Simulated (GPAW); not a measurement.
Runs of GPAW 26.7.0 on Ag. The structure is cubic, space group Fm-3m (No. 225). The conventional cell has a = 4.085 Å, b = 4.085 Å, c = 4.085 Å, α = 90.00°, β = 90.00°, γ = 90.00°. Ag (site symmetry m-3m) has 12 Ag at 2.89 Å as nearest neighbours. 

```tsv
task	level	potentials or basis	spin	cell	band path	band points	spin axis theta (degrees)	spin axis phi (degrees)	optimizer	pressure (GPa)	V0 of scaled cells (Å³/atom)	B0 (GPa)
equation of state	PBEsol+D4	PAW data sets generated in the run's folder for this functional, pw	off	as given	-	-	-	-	-	-	16.21	132
band structure	M06-L	GPAW PAW data sets (gpaw-data 1.2.1), pw	SOC, no magnetisation	as given	GXWKGLUWLK,UX	100	90	0	-	(a)	-	-
band structure	BP86	PAW data sets generated in the run's folder for this functional, pw	SOC, no magnetisation	as given	GXWKGLUWLK,UX	100	0	0	-	(b)	-	-
equation of state	RPBE+D4	the program's PAW data sets (release 1.2.1) made for this functional, pw	off	as given	-	-	-	-	-	-	16.86	108
relaxation of cell and atoms	PBEsol	PAW data sets generated in the run's folder for this functional, pw	off	relaxed	-	-	-	-	BFGS	0.1	-	-
```

Alike in all rows: k mesh 11 × 11 × 11; cutoff (eV) 600; smearing fermi-dirac 0.05 eV.

Problem. Estimate the missing entries.

Solution. (a) 5.6; (b) 4.7.

Caveats: spin-orbit coupling was added after a scalar SCF, so levels and gaps hold it while energy, forces, pressure and moments don't (some runs); the PAW data sets were made with another functional, which shifts forces and pressure a little (some runs); the real-space grid changes only in steps as the cell moves (some runs).

Runs at the PBE level aren't shown here.

Wall time of the runs: BP86 band structure, 23 s; PBEsol cell relaxation, 36 s; RPBE+D4 equation of state, 68 s; PBEsol+D4 equation of state, 74 s; M06-L band structure, 1.7 min. They ran on one thread of Arm Neoverse V2 or Intel Xeon Platinum 8488C (Sapphire Rapids). Each time covers all that its run computed. The hosts were shared, so the times are rough.
